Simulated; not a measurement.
# Te2Pt: a single-point run

Wanted: a converged single-point run for Te2Pt, and a check of what comes out. The structure is shown as the input types it.

The COD entry's cell or inner coordinates are ideal or old and differ from later refinements, so a difference from it is no clean test against experiment.

Program: an electronic-structure code. Level of theory: density functional or hybrid calculation with the settings of its input, plane waves (as first typed). These are calculated values, not measurements.

1 further run of the same task is left out (it didn't finish).

### 1 The starting structure

It takes space group P-3m1 (No. 164, trigonal). Conventional cell: a = 4.038 Å, b = 4.038 Å, c = 5.311 Å, α = 90.00°, β = 90.00°, γ = 120.00°. Te (site symmetry 3m) is surrounded by 3 Pt at 2.70 Å. Pt (site symmetry -3m) has 6 Te at 2.70 Å as nearest neighbours.

As a file:

```cif
data_structure
_symmetry_space_group_name_H-M 'P-3m1'
_symmetry_Int_Tables_number 164
_cell_length_a 4.0382
_cell_length_b 4.0382
_cell_length_c 5.3109
_cell_angle_alpha 90.000
_cell_angle_beta 90.000
_cell_angle_gamma 120.000
_cell_volume 75.00
loop_
_atom_site_label
_atom_site_type_symbol
_atom_site_symmetry_multiplicity
_atom_site_Wyckoff_symbol
_atom_site_fract_x
_atom_site_fract_y
_atom_site_fract_z
_atom_site_occupancy
Te1 Te 2 d 0.33333 0.66667 0.25685 1
Pt1 Pt 1 a 0.00000 0.00000 0.00000 1
```

### 2 Running it

Input file input.yaml:

```yaml
crystal:
  lattice:
    - [4.0381735148, 0.0, 0.0]
    - [-2.0190867574, 3.4971608487, 0.0]
    - [0.0, 0.0, 5.3109405973]
  atoms:
    - { symbol: Te, position: [0.3333333333, 0.6666666667, 0.2568471022] }
    - { symbol: Te, position: [0.6666666667, 0.3333333333, 0.7431528978] }
    - { symbol: Pt, position: [0.0, 0.0, 0.0] }
kpoints:
  mp_grid: { grid: [6, 6, 4] }
hamiltonian:
  xc: pbesol
scf:
  occupations: { method: fermi_dirac, width: 0.02 }
  n_extra_bands: 4
  mixing: { beta: 0.005 }
  max_iter: 53
output:
  forces: true
  stress: true
  eigenvalues: true
```

Command:

```bash
dft run input.yaml --threads 4 --pin off --max-ram 3686MiB --backend cpu --events-out ev --progress --plain --runs-dir out
```

What happens when this is run?

The run converged and reported no error. Convergence says nothing about whether the input makes sense.

Look at the input: scf.mixing.beta is 0.005. The risk: mixing too weak. Here it converged all the same; such a setting changes the road, not the converged state.

The test: delete scf.mixing.beta (the default then holds).

Run times: of two timed runs behind this (inputs of 3 atoms), the shorter needed 1.5 s of wall time and the longer 1.6 s, on 4 threads (processor not recorded). Of these: PBEsol single point, 1.6 s. The program was a development build.
